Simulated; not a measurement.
# Stiffness of ZnSe from strained cells

```
CELL_PARAMETERS angstrom
0.00000 2.83380 2.83380
2.83380 0.00000 2.83380
2.83380 2.83380 0.00000
ATOMIC_POSITIONS crystal
Zn 0.00000 0.00000 0.00000
Se 0.75000 0.75000 0.75000
```

Atoms are numbered in the order listed.

The cell is COD entry 9008857, as deposited and not checked against the literature; nothing was relaxed.

These are results of DFT, PBE, all-electron LAPW, scalar-relativistic, not measurements.

The runs use a Γ-centred 8×8×8 k mesh, Fermi–Dirac smearing of 0.03 eV, basis error target 1 meV/atom, no spin polarisation.

The unstrained cell is at 2.12 GPa. Large strains and very small stresses are left out. Each strain is applied once, with fractional coordinates held (clamped ions), and σ below is the change of stress, positive in tension. One finite strain gives stress–strain coefficients at this pressure with an error of the order of the strain times third-order constants, a few per cent for each per cent of strain.

Task: Estimate the stiffness probed by this change, and the stress that it gives: equal xy, yz and zx engineering shear strains of +1 %.

Result: σxy = 0.57 GPa and γxy = 2εxy = 0.0100, so C44 (clamped ions) = σxy/γxy = 57 GPa.

Task: With equal xy, yz and zx engineering shear strains of -1 %, the run gives σxy = -0.60 GPa and γxy = 2εxy = -0.0100. Which stiffness follows?

Result: C44 (clamped ions) = σxy/γxy = 60 GPa.

Task: The two estimates of C44 (clamped ions) differ. Why, and which value is best?

Result: Finite strains add third-order terms, which change sign with the strain; interpolating the two linearly to zero strain gives 59 GPa, the better value.

Run times: 3 timed runs behind this (inputs of 2 atoms) took 32 to 39 s of wall time each, on one thread of Arm Neoverse V2 (where recorded). Launch command of the longest: `dft run input.yaml --threads 1 --pin off --max-ram 2048MiB --backend cpu --events-out ev --progress --plain --runs-dir out`. Some hosts were shared with other jobs. The program was a development build.
